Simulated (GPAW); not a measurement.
ZnS: equation of state with r2SCAN+D4

Crystal: ZnS.

```
CELL_PARAMETERS angstrom
0.00000 2.70200 2.70200
2.70200 0.00000 2.70200
2.70200 2.70200 0.00000
ATOMIC_POSITIONS crystal
Zn 0.25000 0.25000 0.25000
S 0.00000 0.00000 0.00000
```

```
Program             : GPAW 26.7.0
Task                : equation of state
Functional          : r2SCAN
Dispersion          : D4
Potentials or basis : GPAW PAW data sets (gpaw-data 1.2.1)
Cutoff              : 600 eV
Basis               : pw
k mesh              : 7 × 7 × 7
Occupations         : fermi-dirac, width 0.05 eV
Spin                : no spin polarisation
```

```yaml
Equilibrium_volume: "19.25 Å³/atom (rough: see the caveat)"
Bulk_modulus: 82 GPa (rough)
```

Energy against volume, from the lowest point:
```csv
volume (Å³/atom),energy (meV/atom)
18.543,6.90
18.938,1.20
19.332,0.00
19.727,2.83
20.121,9.28
20.516,18.96
20.910,31.52
```

Wall time 4.6 min on 1 thread of Arm Neoverse V2 (shared host), peak memory 0.85 GiB.

Caveat: the PAW data sets were made with another functional, which shifts forces and pressure a little.
